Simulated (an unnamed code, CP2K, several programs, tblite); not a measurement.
Energy against volume for a 2-atom cell of SnS started from a crystallographic database, at fixed shape and fractional coordinates, computed by several methods (PBE and r2SCAN, where shown, with plane waves in the unnamed code); the cell shown is that of r2SCAN+rVV10. The symmetry is Fm-3m (No. 225, cubic); a = 5.777 Å in the conventional setting, 24.10 Å³ an atom. Sn has 6 S at 2.89 Å; S has 6 Sn at 2.89 Å. (Simulation; spin polarisation is off.) Energies count from each curve's lowest point; fits are third-order Birch-Murnaghan.

```yaml
crystal:
  lattice:
    - [0.00000, 2.88843, 2.88843]
    - [2.88843, 0.00000, 2.88843]
    - [2.88843, 2.88843, 0.00000]
  atoms:
    - { symbol: Sn, position: [0.50000, 0.50000, 0.50000] }
    - { symbol: S, position: [0.00000, 0.00000, 0.00000] }
```

Task: PBE/SZV (CP2K), on the shape of the cell shown, gives
```
V (Å³/atom)  E (meV/atom)
     21.206        122.82
     22.652         30.36
     24.098          0.00
     25.544         14.49
     26.990         61.31
```
What equilibrium volume and bulk modulus follow?

Result: V₀ = 24.28 Å³ an atom and B₀ = 79 GPa.

light PBE (260 eV, its own mesh), on the shape of the cell shown:
```
V (Å³/atom)  E (meV/atom)
     22.170         43.95
     23.134         20.39
     24.098          0.00
     25.062          0.65
     26.026         17.20
     26.990         41.20
```
The points scatter about a smooth fit, as a low cutoff and a light mesh can make them, so no fit is quoted.

GFN2-xTB (tblite), on the shape of the cell shown, as a cluster of 64 atoms at the zone centre:
```tsv
V (Å³/atom)	E (meV/atom)
21.206	202.71
22.652	119.55
24.098	66.01
25.544	33.49
26.990	0.00
```
The lowest point is an end point, so the minimum isn't bracketed.

Task: PBE/DZVP (CP2K), on the shape of the cell shown, gives
```tsv
V (Å³/atom)	E (meV/atom)
21.206	145.76
22.652	52.85
24.098	8.54
25.544	0.00
26.990	17.94
```
What equilibrium volume and bulk modulus follow?

Result: V₀ = 25.22 Å³ an atom and B₀ = 54 GPa.

GFN1-xTB (tblite), on the shape of the cell shown, as a cluster of 64 atoms at the zone centre:

| V (Å³/atom) | E (meV/atom) |
| --- | --- |
| 21.206 | 0.00 |
| 22.652 | 41.59 |
| 24.098 | 144.35 |
| 25.544 | 291.30 |
| 26.990 | 467.26 |

The lowest point is an end point, so the minimum isn't bracketed.

Wall times, where recorded: PBE single point in the unnamed code (6 runs, 2 atoms), 0.39 to 0.56 s each on 2 threads. They ran on Arm Neoverse V1. The hosts were shared with other jobs. The unnamed code was a development build.
